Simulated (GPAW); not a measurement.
# GaAs (Pmm2) in GPAW: convergence with convergence criteria

Aim: find how far convergence criteria must go before the results for GaAs settle, at LDA. This setting moves, with any that are tied to it; all else stays.

Program: GPAW 26.7.0. These are calculated values, not measurements. Logs are shortened: lines on timing, memory, paths and dates and some standing lists are left out, and cuts for length are marked. The log counts tension as positive stress, the text compression.

## Step 1: The structure

Symmetry: Pmm2, No. 25, orthorhombic system. Conventional cell: a = 2.675 Å, b = 5.269 Å, c = 2.822 Å, α = 90.00°, β = 90.00°, γ = 90.00°. As (site symmetry mm2) has 4 As at 2.68 to 2.82 Å and 2 Ga at 2.82 Å as nearest neighbours. Ga (site symmetry mm2) is surrounded by 4 Ga at 2.68 to 2.82 Å and 2 As at 2.82 Å.

Measurements of this composition are mostly on another form, of space group No. 216.

## Step 2: With convergence criteria density=0.001 energy=0.01 eigenstates=0.0001

run.py

```python
from ase.dft.bandgap import bandgap
from ase.io import read, write
from ase.units import GPa
from gpaw import GPAW, PW

atoms = read('GaAs.xyz')

calc = GPAW(mode=PW(600),
            xc='LDA',
            kpts={'size': (8, 4, 7), 'gamma': True},
            occupations={'name': 'fermi-dirac', 'width': 0.05},
            nbands=11,
            convergence={'density': 0.001, 'energy': 0.01, 'eigenstates': 0.0001},
            maxiter=100,
            txt='gpaw.txt')
atoms.calc = calc
energy = atoms.get_potential_energy()
forces = atoms.get_forces()
stress = atoms.get_stress()
calc.write('gs.gpw')
write('result.traj', atoms)
print(f'Energy: {energy:.6f} eV')
print('Forces (eV/A):')
print(forces.round(4))
print('Stress (GPa):', (stress / GPa).round(3))
print('Fermi level:', round(calc.get_fermi_level(), 4), 'eV')
print(f'Gap: {bandgap(calc)[0]:.4f} eV, direct: {bandgap(calc, direct=True)[0]:.4f} eV')
```

GaAs.xyz

```xyz
2
Lattice="2.6750630000 0.0000000000 0.0000000000 0.0000000000 5.2694780000 0.0000000000 0.0000000000 0.0000000000 2.8221000000" Properties=species:S:1:pos:R:3 pbc="T T T"
As     0.0000000000      0.0000000000      0.0017299473
Ga     0.0000000000      2.6347390000      1.8326350527
```

Potentials or basis: the program's PAW data sets (release 1.2.1) made for this functional, pw.

On the command line:

```sh
OMP_NUM_THREADS=1 python run.py
```

It took 8 s on 1 thread of Arm Neoverse V2, shared host; peak memory 0.16 GiB.

What came out:

- Free energy: -8.7647 eV
- Pressure: -5.1 GPa
- Largest force: 0.040 eV/Å
- Band gap on the k mesh: none (metal or under the smearing width)

## Step 3: With convergence criteria default

run.py, as its differences from that of step 2:

```diff
@@ -12,3 +12,2 @@
             nbands=11,
-            convergence={'density': 0.001, 'energy': 0.01, 'eigenstates': 0.0001},
             maxiter=100,
```

GaAs.xyz is that of step 2.

Potentials or basis: the program's PAW data sets (release 1.2.1) made for this functional, pw.

On the command line:

```sh
OMP_NUM_THREADS=1 python run.py
```

It took 10 s on 1 thread of Arm Neoverse V2, shared host; peak memory 0.16 GiB.

It converged, with:

```yaml
Free_energy: -8.7647 eV
Pressure: -5.1 GPa
Largest_force: 0.040 eV/Å
Band_gap_on_the_k_mesh: none (metal or under the smearing width)
```

## Step 4: With convergence criteria density=1e-05 energy=1e-05

run.py, as its differences from that of step 3:

```diff
@@ -12,2 +12,3 @@
             nbands=11,
+            convergence={'density': 1e-05, 'energy': 1e-05},
             maxiter=100,
```

GaAs.xyz is that of step 3.

On the command line:

```sh
OMP_NUM_THREADS=1 python run.py
```

Run time: 11 s. Hardware: 1 thread of Arm Neoverse V2, shared host; peak memory 0.16 GiB.

It converged, with:

```
Free energy            : -8.7647 eV
Pressure               : -5.1 GPa
Largest force          : 0.040 eV/Å
Band gap on the k mesh : none (metal or under the smearing width)
```

## Step 5: With convergence criteria density=1e-05 forces=0.0001

run.py, as its differences from that of step 4:

```diff
@@ -12,3 +12,3 @@
             nbands=11,
-            convergence={'density': 1e-05, 'energy': 1e-05},
+            convergence={'density': 1e-05, 'forces': 0.0001},
             maxiter=100,
```

GaAs.xyz is that of step 4.

On the command line:

```sh
OMP_NUM_THREADS=1 python run.py
```

It took 11 s on 1 thread of Arm Neoverse V2, shared host; peak memory 0.15 GiB.

It converged, with:

```yaml
Free_energy: -8.7647 eV
Pressure: -5.1 GPa
Largest_force: 0.040 eV/Å
Band_gap_on_the_k_mesh: none (metal or under the smearing width)
```

## Step 6: With convergence criteria density=1e-06 energy=1e-06 eigenstates=1e-10

run.py, as its differences from that of step 5:

```diff
@@ -12,3 +12,3 @@
             nbands=11,
-            convergence={'density': 1e-05, 'forces': 0.0001},
+            convergence={'density': 1e-06, 'energy': 1e-06, 'eigenstates': 1e-10},
             maxiter=100,
```

GaAs.xyz is that of step 5.

Potentials or basis: the program's PAW data sets (release 1.2.1) made for this functional, pw.

On the command line:

```sh
OMP_NUM_THREADS=1 python run.py
```

gpaw.txt:

```text
__  _  _
 | _ |_)|_||  |
 |__||  | ||/\| - 26.7.0

Input parameters:
  mode=PW(ecut=600.0),
  convergence={'density': 1e-06, 'energy': 1e-06, 'eigenstates': 1e-10},
  kpts=MonkhorstPack(size=(8, 4, 7), gamma=True),
  maxiter=100,
  nbands=11,
  occupations=Occupations(name='fermi-dirac', width=0.05),
  xc=XC(name='LDA')

Diagonalizing LCAO Hamiltonian
Converting LCAO to pw mode
    .------.
   /|      |
  / |      |
 *Ga.------.
 | /      /
 |/      /
 As-----*

Atoms  # Å, Bohr magnetons
|   | symbol |        x |        y |        z |    initial magnetic moments |
|---|--------|----------|----------|----------|-----------------------------|
| 0 |     As | 0.000000 | 0.000000 | 0.001730 | ( 0.0000,  0.0000,  0.0000) |
| 1 |     Ga | 0.000000 | 2.634739 | 1.832635 | ( 0.0000,  0.0000,  0.0000) |

Unit cell  # Å
| periodic |        x |        y |        z |  lengths |    angles |
|----------|----------|----------|----------|----------|-----------|
|      yes | 2.675063 | 0.000000 | 0.000000 | 2.675063 | 90.000000 |
|      yes | 0.000000 | 5.269478 | 0.000000 | 5.269478 | 90.000000 |
|      yes | 0.000000 | 0.000000 | 2.822100 | 2.822100 | 90.000000 |

Number of symmetries: 4
Symmetry operations  # r_c * U_cc + t_c -> r_c
|   | kind |            matrix            |
|---|------|------------------------------|
| 0 |  E   |  1, 0, 0,  0, 1, 0,  0, 0, 1 |
| 1 |  σ   |  1, 0, 0,  0,-1, 0,  0, 0, 1 |
| 2 |  σ   | -1, 0, 0,  0, 1, 0,  0, 0, 1 |
| 3 |  C2  | -1, 0, 0,  0,-1, 0,  0, 0, 1 |

BZ-sampling:
  Number of BZ points: 224
  Number of IBZ points: 60

  Monkhorst-Pack size: [8, 4, 7]
  Monkhorst-Pack shift: [0.0625, 0.125, 0.0]

K-points  # in reciprocal-cell coordinates
|     |                                coordinates |     weight |
|-----|--------------------------------------------|------------|
|   0 | (  0.00000000,   0.00000000,   0.00000000) | 0.00446429 |
|   1 | (  0.00000000,   0.00000000,   0.14285714) | 0.00892857 |
|   2 | (  0.00000000,   0.00000000,   0.28571429) | 0.00892857 |
|   3 | (  0.00000000,   0.00000000,   0.42857143) | 0.00892857 |
|   4 | (  0.00000000,   0.25000000,   0.00000000) | 0.00892857 |
|   5 | (  0.00000000,   0.25000000,   0.14285714) | 0.01785714 |
[... 89 lines left out ...]
  Maximum mixing coefficient: 0.75
  Old densities: 10
  SVD Regularization: 0.005
  Good broyden scale: 1.0
  Trust region scale: 1.0
  Backstep threshold: 4.0
  History deletion threshold: 6.0
  Fourier metric: weight=20.0, sigma=0.015

occupation numbers:
  Fermi-Dirac:
    width: 0.0500  # eV

poisson solver:
  ecut: 4800.0  # eV

xc functional:
  name: None

convergence criteria:
- Maximum integral of absolute [dens]ity change: 1e-06 electrons / valence electron
- Maximum [total energy] change in last 3 cyles: 1e-06 eV / valence electron
- Maximum integral of absolute [eigenst]ate change: 1e-10 eV^2 / valence electron
maximum number of iterations: 100

SCF iterations
|iter     | |      energy | eigst |  dens |
|---------|-|-------------|-------|-------|
|iter:   1| |   -8.778064 | -0.90 |       |
|iter:   2| |   -8.776064 | -3.14 | -1.21 |
|iter:   3| |   -8.770314 | -3.50 | -1.24 |
|iter:   4| |   -8.765637 | -3.35 | -1.66 |
|iter:   5| |   -8.759583 | -4.12 | -1.75 |
|iter:   6| |   -8.759477 | -5.70 | -2.59 |
|iter:   7| |   -8.759483 | -6.57 | -3.12 |
|iter:   8| |   -8.759485 | -8.24 | -3.91 |
|iter:   9| |   -8.759486c| -9.86 | -4.65 |
|iter:  10| |   -8.759486c|-10.58c| -5.28 |
|iter:  11| |   -8.759486c|-11.33c| -6.15c|

Converged in 11 steps
Energy contributions relative to reference atoms: (reference = -114227.963927)

Energy contributions:
  Kinetic:          13.564260
  Coulomb:         -12.036757
  Zero:              0.002983
  External:          0.000000
  Xc:              -10.284710
  Entropy:          -0.010522
  Spinorbit:         0.000000
  ----------------------------
  Free energy:      -8.764747
  Extrapolated:     -8.759486

dipole moment: (-15.865261, -17.605494, -8.440766)  # |e|*Ang

Fermi level: 6.238
Eigenvalues  # (at kpt = [0.000, 0.000, 0.000])
| band index |      eig [eV] | occ [0-2] |
|------------|---------------|-----------|
|          0 |        -7.580 |     2.000 |
|          1 |        -1.576 |     2.000 |
|          2 |         0.747 |     2.000 |
|          3 |         9.973 |     0.000 |
|          4 |        11.720 |     0.000 |
|          5 |        13.121 |     0.000 |
|          6 |        14.003 |     0.000 |
|          7 |        16.247 |     0.000 |
|          8 |        17.277 |     0.000 |
|          9 |        17.826 |     0.000 |
|         10 |        18.321 |     0.000 |

No gap
No difference between direct/indirect transitions

Forces  # eV/Ang
|       x |       y |        z |
|---------|---------|----------|
| 0.00000 | 0.00000 | -0.04001 |  # As   0
| 0.00000 | 0.00000 |  0.04001 |  # Ga   1

Stress tensor  # eV/Ang^3
|        x |        y |        z |
|----------|----------|----------|
| 0.020123 | 0.000000 | 0.000000 |
| 0.000000 | 0.036187 | 0.000000 |
| 0.000000 | 0.000000 | 0.039883 |

# Writing to gs.gpw (mode='')
```

Wall time 12 s (1 thread of Arm Neoverse V2, shared host); peak memory 0.16 GiB.

What came out:

* Free energy: -8.7647 eV
* Pressure: -5.1 GPa
* Largest force: 0.040 eV/Å
* Band gap on the k mesh: none (metal or under the smearing width)

## Step 7: Summary

| convergence criteria | energy less the tightest run, at zero smearing (meV/atom) | SCF cycles | CPU time (s) | peak memory (GiB) |
| --- | --- | --- | --- | --- |
| density=0.001 energy=0.01 eigenstates=0.0001 | 0.00 | 7 | 8 | 0.16 |
| default | 0.00 | 9 | 10 | 0.16 |
| density=1e-05 energy=1e-05 | 0.00 | 10 | 11 | 0.16 |
| density=1e-05 forces=0.0001 | 0.00 | 11 | 11 | 0.15 |
| density=1e-06 energy=1e-06 eigenstates=1e-10 | 0.00 | 11 | 12 | 0.16 |

Against the tightest run, the energy stays within 1 meV/atom from density=0.001 energy=0.01 eigenstates=0.0001 on. The tightest run that finished is the yardstick and may itself not be fully converged.
